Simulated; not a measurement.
# Calculated ¹⁸¹Ta nuclear quadrupole resonance for Ta2C

Cell: a structure deposited in the COD, taken as it stands.

```
Ta C
1.0
     3.10590    0.00000    0.00000
    -1.55295    2.68979    0.00000
     0.00000    0.00000    4.94640
Ta C
2 1
Direct
  0.33333 0.66667 0.25201
  0.66667 0.33333 0.74799
  0.00000 0.00000 0.00000
```

Sites (sets of like atoms) are named by element and the number of their first atom in this list.

All values are calculated (DFT, PBE, plane waves and PAW, scalar-relativistic, 420 eV cutoff, Γ-centred 16×16×9 k-points, Fermi–Dirac smearing 0.02 eV), not measured.

¹⁸¹Ta: I = 7/2, Q = 3170 mb (year-2017 value). Static lattice, zero field.

(1) At which frequencies do the ¹⁸¹Ta NQR lines lie?

Results:

(1) For I = 7/2 and η = 0 the lines are |C_Q|/14 times 1, 2 and 3; η shifts the lowest up most.

```json
{"site": "Ta", "atoms": "1, 2", "V_zz (10²¹ V/m²)": "-8.27", "C_Q (MHz)": "-634", "η": "0.00", "line frequencies (MHz)": "45.3, 90.6, 135.9"}
```

An axis of threefold or higher order runs through Ta, so V_zz lies along it and η is zero.

The run finds no gap above 0.1 eV (a metal, or nearly one), so the gradients can move by 10 % or more with the k-mesh. Without spin–orbit coupling the gradients at and beside Ta can be off by some per cent, at some sites by more. With these PAW files V_zz is typically within 2 to 3 % of all-electron values, but misses above 10 % occur on Ta.

The run took 17 s of wall time (16 s of CPU time) and 0.55 GiB at its peak, on 1 thread of Intel Xeon Platinum 8259CL CPU @ 2.50GHz (Skylake/Cascade Lake) (x86_64; 16 cores open to the job, memory cap 3.0 GiB, no GPU), a shared host with a load of 0.7 a core.
